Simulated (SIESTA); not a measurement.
PdRh under changes of volume

One of the cells (14.811 Å³/atom); the others are scaled copies at fixed shape and fractional positions:

```
CELL_PARAMETERS angstrom
1.37921 0.79629 4.49525
-1.37921 0.79629 4.49525
0.00000 -1.59258 4.49525
ATOMIC_POSITIONS crystal
Pd 0.00000 0.00000 0.00000
Rh 0.50000 0.50000 0.50000
```

The cell comes from a database or a generator and needn't be the stable form of this composition.

* Program: SIESTA 5.4.2
* Functional: PBEsol
* Potentials or basis: PseudoDojo 0.4 standard (PBEsol files)
* Basis: DZP (energy shift 0.003 Ry; two zetas on semicore shells)
* Grid cutoff: 800 Ry
* Energy shift: 0.003 Ry
* k mesh: 11 × 11 × 11
* Occupations: fermi-dirac, width 0.05 eV
* Spin: no spin polarisation

| volume (Å³/atom) | energy over the lowest point (meV/atom) | pressure (GPa) |
| --- | --- | --- |
| 13.922 | 2.35 | 4.0 |
| 14.218 | 0.00 | -1.2 |
| 14.515 | ? | ? |
| 14.811 | 21.31 | -9.8 |
| 15.107 | 42.80 | -13.2 |
| 15.403 | 70.22 | -16.2 |
| 15.699 | 102.83 | -18.8 |

What does the run at 14.515 Å³/atom give?

Energy over the lowest point 6.69 meV/atom; pressure -5.8 GPa.

Worked out: A Birch-Murnaghan fit of order 3 (a polynomial in V^(-2/3)) to the other rows has its minimum at 14.14 Å³/atom with B0 = V·E''(V) = 242 GPa and B' = 5.5 at fixed shape and positions, which overstates the stiffness. It gives 6.72 meV/atom at 14.515 Å³/atom, against the run's 6.69, and -dE/dV = -5.9 GPa, against -5.8.

Energies are extrapolated to zero smearing.

Caveats: the basis of atomic orbitals isn't converged, which shifts pressures, moduli and gaps.

Time and hardware: 6 of the runs behind this (PBEsol single point; inputs of 2 atoms) needed 3.5 to 4.4 min of wall time each (median 3.7 min), on one thread of Arm Neoverse V2. Launch command of the longest: `siesta PdRh.fdf > PdRh.out 2>&1`. The hosts were shared with other jobs, which can slow a run.
